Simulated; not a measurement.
**One geometry of NiO2, one setting changed: functional**

Method: plane-wave DFT with PAW. The atoms stay where they are, in a cell that isn't relaxed at these levels; pressure is positive in compression.

```yaml
crystal:
  lattice:
    - [2.43770, -1.40705, 0.00000]
    - [2.43770, 1.40705, 0.00000]
    - [-1.60732, 0.00000, 4.52531]
  atoms:
    - { symbol: Ni, position: [0.00000, 0.00000, 0.00000] }
    - { symbol: O, position: [0.73800, 0.73800, 0.23100] }
    - { symbol: O, position: [0.26200, 0.26200, 0.76900] }
```

* occupation rule: Gaussian smearing, 0.02 eV
* spin treatment: unpolarised

```tsv
functional	mesh	cutoff (eV)	gap on mesh (eV)	P (GPa)	largest force (eV/Å)
PBEsol	12×12×6	420	0.68	-17.4	2.117
PBE	12×12×6	420	0.75	-10.0	1.766
```

(1) What do the runs give for LDA, r2SCAN?

Results:

(1) They give:

| functional | mesh | cutoff (eV) | gap on mesh (eV) | P (GPa) | largest force (eV/Å) |
| --- | --- | --- | --- | --- | --- |
| LDA | 12×12×6 | 420 | 0.61 | -23.9 | 2.441 |
| r2SCAN | 12×12×6 | 500 | 1.15 | -18.4 | 2.226 |

Wall-clock times with 3 atoms in the input: LDA single point, 6.5 s; PBEsol single point, 10 s; PBE single point, 10 s; r2SCAN single point, 16 s. They ran on one thread of Arm Neoverse V1 or Intel Xeon at 2.7 GHz. Each time covers all that its run computed. The hosts were shared, and the program was a development build.
